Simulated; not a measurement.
Deforming RbLuO2

```xyz
4
Lattice="1.7000 0.9815 6.3833 -1.7000 0.9815 6.3833 0.0000 -1.9630 6.3833" Properties=species:S:1:pos:R:3 pbc="T T T"
Rb    0.0000    0.0000    0.0000
Lu    0.0000    0.0000    9.5750
O     0.0000    0.0000    4.2704
O     0.0000    0.0000   14.8795
```

Atoms are numbered in the order listed.

The cell is COD entry 1528053, as deposited and not checked against the literature; nothing was relaxed.

No spin–orbit coupling, which matters for the heavy atoms here.

The calculation used DFT, PBEsol, PAW with the program's default frozen-core files, scalar-relativistic.

Sampling and basis: a Γ-centred 10×10×10 k mesh, Fermi–Dirac smearing of 0.03 eV, cutoff 420 eV, no spin polarisation; the PAW files were made with PBE, and the program remakes their frozen cores for this functional.

The unchanged cell is at 0.99 GPa.

x, y and z are the Cartesian axes of the cell as listed; fractional coordinates follow a strain, and an engineering shear is twice the off-diagonal strain component.

(1) One change gave: energy change +1.2 meV/atom; stress change (xx, yy, zz, yz, xz, xy) -0.09, 0.20, 0.05, -0.69, -0.85, -0.92 GPa, compression positive; change of the force on O3 (-0.101, -0.079, 0.004) eV/Å; gap on the k mesh 3.14 → 3.10 eV. Which change was it?
A. equal xy, yz and zx engineering shear strains of +2 %
B. equal xy, yz and zx engineering shear strains of -1 %
C. equal xy, yz and zx engineering shear strains of +1 %
D. equal xy, yz and zx engineering shear strains of -2 %

## Answers

(1) C. For equal xy, yz and zx engineering shear strains of -2 %: energy change +5.3 meV/atom; stress change (xx, yy, zz, yz, xz, xy) 0.60, -0.14, 0.20, 1.48, 1.82, 1.98 GPa, compression positive; change of the force on O3 (0.220, 0.175, 0.015) eV/Å; gap on the k mesh 3.14 → 2.99 eV. For equal xy, yz and zx engineering shear strains of -1 %: energy change +1.3 meV/atom; stress change (xx, yy, zz, yz, xz, xy) 0.23, -0.11, 0.05, 0.72, 0.89, 0.97 GPa, compression positive; change of the force on O3 (0.107, 0.084, 0.004) eV/Å; gap on the k mesh 3.14 → 3.07 eV. For equal xy, yz and zx engineering shear strains of +2 %: energy change +4.9 meV/atom; stress change (xx, yy, zz, yz, xz, xy) -0.06, 0.50, 0.19, -1.36, -1.66, -1.81 GPa, compression positive; change of the force on O3 (-0.197, -0.153, 0.015) eV/Å; gap on the k mesh 3.14 → 3.05 eV.

Run times: 5 timed runs behind this (inputs of 4 atoms) needed 56 s to 1.7 min of wall time each (median 88 s), on one thread of AMD EPYC 7R43 (Zen 3) or Arm Neoverse V1. Launch command: `dft run input.yaml --threads 1 --pin off --max-ram 4096MiB --backend cpu --events-out ev --progress --plain --runs-dir out`. The hosts were shared with other jobs. The program was a development build.
